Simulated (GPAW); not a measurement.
# TiPd2 (I4/mmm) in GPAW: reference runs

Reference runs on TiPd2: the cell as given.

Everything below comes from runs of GPAW 26.7.0. Logs are shortened: lines on timing, memory, paths and dates and some standing lists are left out, and cuts for length are marked. The log counts tension as positive stress, the text compression.

**1. Starting point**

Symmetry: I4/mmm, No. 139, tetragonal system. Conventional cell: a = 3.275 Å, b = 3.275 Å, c = 8.776 Å, α = 90.00°, β = 90.00°, γ = 90.00°. Pd (site symmetry 4mm) has 5 Ti at 2.69 to 3.01 Å and 5 Pd at 2.75 to 2.83 Å as nearest neighbours. Ti (site symmetry 4/mmm) has 10 Pd at 2.69 to 3.01 Å as nearest neighbours.

The cell comes from a database or a generator and needn't be the stable form of this composition.

**2. Single point, PBE**

Input file run.py:

```python
from ase import Atoms
from ase.dft.bandgap import bandgap
from ase.io import write
from ase.units import Bohr, GPa
from gpaw import GPAW, PW
from gpaw.elf import elf_from_dft_calculation

atoms = Atoms(['Pd', 'Pd', 'Ti'],
              cell=[[-1.637398, 1.637398, 4.388233],
                    [1.637398, -1.637398, 4.388233],
                    [1.637398, 1.637398, -4.388233]],
              scaled_positions=[[0.343135, 0.343135, 0.0],
                                [0.656865, 0.656865, 0.0],
                                [0.0, 0.0, 0.0]],
              pbc=True)

calc = GPAW(mode=PW(600),
            xc='PBE',
            kpts={'size': (11, 11, 11), 'gamma': True},
            occupations={'name': 'fermi-dirac', 'width': 0.05},
            nbands=39,
            convergence={'density': 1e-05, 'energy': 1e-05},
            maxiter=150,
            txt='gpaw.txt')
atoms.calc = calc
energy = atoms.get_potential_energy()
forces = atoms.get_forces()
stress = atoms.get_stress()
calc.write('gs.gpw')
write('result.traj', atoms)
print(f'Energy: {energy:.6f} eV')
print('Forces (eV/A):')
print(forces.round(4))
print('Stress (GPa):', (stress / GPa).round(3))
print('Fermi level:', round(calc.get_fermi_level(), 4), 'eV')
print(f'Gap: {bandgap(calc)[0]:.4f} eV, direct: {bandgap(calc, direct=True)[0]:.4f} eV')

# fields on the real-space grid
write('density.cube', atoms, data=calc.get_pseudo_density() * Bohr**3)
write('potential.cube', atoms, data=calc.get_electrostatic_potential())
write('elf.cube', atoms, data=elf_from_dft_calculation(calc).data)
```

Potentials or basis: GPAW PAW data sets (gpaw-data 1.2.1), pw.

Run with:

```bash
> OMP_NUM_THREADS=1 python run.py
```

gpaw.txt:

```text
__  _  _
 | _ |_)|_||  |
 |__||  | ||/\| - 26.7.0

Input parameters:
  mode=PW(ecut=600.0),
  convergence={'density': 1e-05, 'energy': 1e-05},
  kpts=MonkhorstPack(size=(11, 11, 11), gamma=True),
  maxiter=150,
  nbands=39,
  occupations=Occupations(name='fermi-dirac', width=0.05),
  xc=XC(name='PBE')

Diagonalizing LCAO Hamiltonian
Converting LCAO to pw mode

       Pd

       Pd

       Ti

Atoms  # Å, Bohr magnetons
|   | symbol |         x |        y |        z |    initial magnetic moments |
|---|--------|-----------|----------|----------|-----------------------------|
| 0 |     Pd | -0.000000 | 0.000000 | 3.011513 | ( 0.0000,  0.0000,  0.0000) |
| 1 |     Pd | -0.000000 | 0.000000 | 5.764953 | ( 0.0000,  0.0000,  0.0000) |
| 2 |     Ti |  0.000000 | 0.000000 | 0.000000 | ( 0.0000,  0.0000,  0.0000) |

Unit cell  # Å
| periodic |         x |         y |         z |  lengths |     angles |
|----------|-----------|-----------|-----------|----------|------------|
|      yes | -1.637398 |  1.637398 |  4.388233 | 4.961727 | 141.461761 |
|      yes |  1.637398 | -1.637398 |  4.388233 | 4.961727 | 141.461761 |
|      yes |  1.637398 |  1.637398 | -4.388233 | 4.961727 |  55.640403 |

Number of symmetries: 16
Symmetry operations  # r_c * U_cc + t_c -> r_c
|    | kind |            matrix            |
|----|------|------------------------------|
|  0 |  σ   |  1, 1, 1,  0, 0,-1,  0,-1, 0 |
|  1 |  C4  |  1, 1, 1,  0, 0,-1, -1, 0, 0 |
|  2 |  E   |  1, 0, 0,  0, 1, 0,  0, 0, 1 |
|  3 |  σ   |  1, 0, 0,  0, 1, 0, -1,-1,-1 |
|  4 |  σ   |  0, 1, 0,  1, 0, 0,  0, 0, 1 |
|  5 |  C2  |  0, 1, 0,  1, 0, 0, -1,-1,-1 |
|  6 |  C2  |  0, 0, 1, -1,-1,-1,  1, 0, 0 |
|  7 |  S4  |  0, 0, 1, -1,-1,-1,  0, 1, 0 |
|  8 |  C4  |  0, 0,-1,  1, 1, 1,  0,-1, 0 |
|  9 |  σ   |  0, 0,-1,  1, 1, 1, -1, 0, 0 |
| 10 |  σ   |  0,-1, 0, -1, 0, 0,  1, 1, 1 |
| 11 |  C2  |  0,-1, 0, -1, 0, 0,  0, 0,-1 |
| 12 |  C2  | -1, 0, 0,  0,-1, 0,  1, 1, 1 |
| 13 |  i   | -1, 0, 0,  0,-1, 0,  0, 0,-1 |
| 14 |  S4  | -1,-1,-1,  0, 0, 1,  1, 0, 0 |
| 15 |  C2  | -1,-1,-1,  0, 0, 1,  0, 1, 0 |

BZ-sampling:
  Number of BZ points: 1331
  Number of IBZ points: 126

  Monkhorst-Pack size: [11, 11, 11]
  Monkhorst-Pack shift: [0, 0, 0]

K-points  # in reciprocal-cell coordinates
|     |                                coordinates |     weight |
|-----|--------------------------------------------|------------|
|   0 | (  0.00000000,   0.00000000,   0.00000000) | 0.00075131 |
|   1 | (  0.09090909,  -0.09090909,   0.00000000) | 0.00300526 |
|   2 | (  0.09090909,  -0.09090909,   0.09090909) | 0.00300526 |
|   3 | (  0.09090909,   0.00000000,   0.00000000) | 0.00601052 |
|   4 | (  0.09090909,   0.09090909,  -0.09090909) | 0.00150263 |
|   5 | (  0.18181818,  -0.18181818,   0.00000000) | 0.00300526 |
|   6 | (  0.18181818,  -0.18181818,   0.09090909) | 0.00601052 |
|   7 | (  0.18181818,  -0.18181818,   0.18181818) | 0.00300526 |
|   8 | (  0.18181818,  -0.09090909,   0.00000000) | 0.01202104 |
|   9 | (  0.18181818,  -0.09090909,   0.09090909) | 0.00601052 |
| ... |                                            |            |
| 125 | (  0.45454545,   0.45454545,   0.45454545) | 0.00601052 |

Plane wave coefficients: 1593
Cutoff: 600.0 eV

Spin-components: 1 (collinear spins)
Bands:           39
Projectors:      18
Spin-degeneracy: 2
Datatype:        complex128

Parallelization:
  kpt:    1
  domain: 1
  band:   1

Density:
  Valence electrons: 44.0
  Components: 1
  Grid points: [30 30 30]
  Charge: 0.0  # |e|

Potential:
  Grid points: [30 30 30]

species:
  Pd:
    name:    Palladium
    Z:       46.0
    valence: 16
    core:    30
    charge:  0.0  # [|e|]
    compensation charges:
      type: gauss
      rc: 0.38  # [Å]
      lmax: 2
    cutoffs:
      filter: 2.38  # [Å]
      core: 2.28  # [Å]
    projectors
    | kind |    occ | energy [eV] | rcut [Å] |
    |------|--------|-------------|----------|
    |   5s |  0.000 |      -3.315 |    1.228 |
    |   4p |  6.000 |     -51.209 |    1.360 |
    |   5p |  0.000 |      -0.314 |    1.360 |
    |   4d | 10.000 |      -4.047 |    1.228 |
    |    s |        |      23.896 |    1.228 |
    |    d |        |      23.165 |    1.228 |

    Using partial waves for Pd as LCAO basis

  Ti:
    name:    Titanium
    Z:       22.0
    valence: 12
    core:    10
    charge:  0.0  # [|e|]
    compensation charges:
      type: gauss
      rc: 0.38  # [Å]
      lmax: 2
    cutoffs:
      filter: 2.23  # [Å]
      core: 1.02  # [Å]
    projectors
    | kind |    occ | energy [eV] | rcut [Å] |
    |------|--------|-------------|----------|
    |   3s |  2.000 |     -62.623 |    1.270 |
    |   4s |  2.000 |      -4.466 |    1.270 |
    |   3p |  6.000 |     -38.862 |    1.058 |
    |   4p |  0.000 |      -1.466 |    1.058 |
    |   3d |  2.000 |      -4.258 |    1.058 |
    |    d |        |      22.953 |    1.058 |

    Using partial waves for Ti as LCAO basis

Reference energy: -297678.995718  # eV

eigensolver:
  PPCG
  Converge bands: occupied
  niter=2

density mixing:
  MSR1-Mixer
  Pratt-step length: 0.05
  Maximum mixing coefficient: 0.75
  Old densities: 10
  SVD Regularization: 0.005
  Good broyden scale: 1.0
  Trust region scale: 1.0
  Backstep threshold: 4.0
  History deletion threshold: 6.0
  Fourier metric: weight=20.0, sigma=0.015

occupation numbers:
  Fermi-Dirac:
    width: 0.0500  # eV

poisson solver:
  ecut: 4800.0  # eV

xc functional:
  name: PBE with 2 nearest neighbor stencil

convergence criteria:
- Maximum integral of absolute [dens]ity change: 1e-05 electrons / valence electron
- Maximum [total energy] change in last 3 cyles: 1e-05 eV / valence electron
- Maximum integral of absolute [eigenst]ate change: 4e-08 eV^2 / valence electron
maximum number of iterations: 150

SCF iterations
|iter     | |      energy | eigst |  dens |
|---------|-|-------------|-------|-------|
|iter:   1| |  -23.554152 | +0.31 |       |
|iter:   2| |  -18.600944 | -1.30 | -0.69 |
|iter:   3| |  -17.377271 | -1.90 | -1.02 |
|iter:   4| |  -16.447370 | -1.56 | -1.17 |
|iter:   5| |  -16.332911 | -2.33 | -1.59 |
|iter:   6| |  -16.303219 | -3.43 | -1.91 |
|iter:   7| |  -16.297240 | -3.27 | -2.15 |
|iter:   8| |  -16.292449 | -4.28 | -2.47 |
|iter:   9| |  -16.292175 | -5.45 | -3.09 |
|iter:  10| |  -16.292171c| -6.19 | -3.71 |
|iter:  11| |  -16.292171c| -7.53c| -4.47 |
|iter:  12| |  -16.292171c| -7.56c| -4.96 |
|iter:  13| |  -16.292171c| -8.37c| -5.87c|

Converged in 13 steps
Energy contributions relative to reference atoms: (reference = -297678.995718)

Energy contributions:
  Kinetic:          -4.814322
  Coulomb:          -6.621402
  Zero:             -0.190264
  External:          0.000000
  Xc:               -4.656458
  Entropy:          -0.019451
  Spinorbit:         0.000000
  ----------------------------
  Free energy:     -16.301897
  Extrapolated:    -16.292171

dipole moment: (-14.976130, -14.976130, 12.112976)  # |e|*Ang

Fermi level: 9.320
Eigenvalues  # (at kpt = [0.000, 0.000, 0.000])
| band index |      eig [eV] | occ [0-2] |
|------------|---------------|-----------|
|          0 |       -48.046 |     2.000 |
|        ... |               |           |
|         14 |         5.913 |     2.000 |
|         15 |         6.207 |     2.000 |
|         16 |         6.717 |     2.000 |
|         17 |         6.717 |     2.000 |
|         18 |         6.978 |     2.000 |
|         19 |         6.978 |     2.000 |
[... 8 lines left out ...]
|         28 |        21.352 |     0.000 |
|         29 |        21.352 |     0.000 |
|        ... |               |           |
|         38 |        29.735 |     0.000 |

No gap
No difference between direct/indirect transitions

Forces  # eV/Ang
|        x |       y |        z |
|----------|---------|----------|
| -0.00000 | 0.00000 |  0.00517 |  # Pd   0
|  0.00000 | 0.00000 | -0.00517 |  # Pd   1
|  0.00000 | 0.00000 |  0.00000 |  # Ti   2

Stress tensor  # eV/Ang^3
|        x |        y |        z |
|----------|----------|----------|
| 0.005138 | 0.000000 | 0.000000 |
| 0.000000 | 0.005138 | 0.000000 |
| 0.000000 | 0.000000 | 0.008721 |

# Writing to gs.gpw (mode='')
```

Run time: 3.3 min. Hardware: 1 thread of Intel Xeon Platinum 8488C (Sapphire Rapids), shared host; peak memory 0.36 GiB.

What came out:

- Free energy: -16.3019 eV
- Pressure: -1.0 GPa
- Largest force: 0.005 eV/Å
- Band gap on the k mesh: none (metal or under the smearing width)

Forces on the atoms (eV/Å):
```
Pd   0.000  0.000  0.005
Pd   0.000  0.000 -0.005
Ti   0.000  0.000  0.000
```

Caveat: the program warned that so skewed a cell can give wrong results.
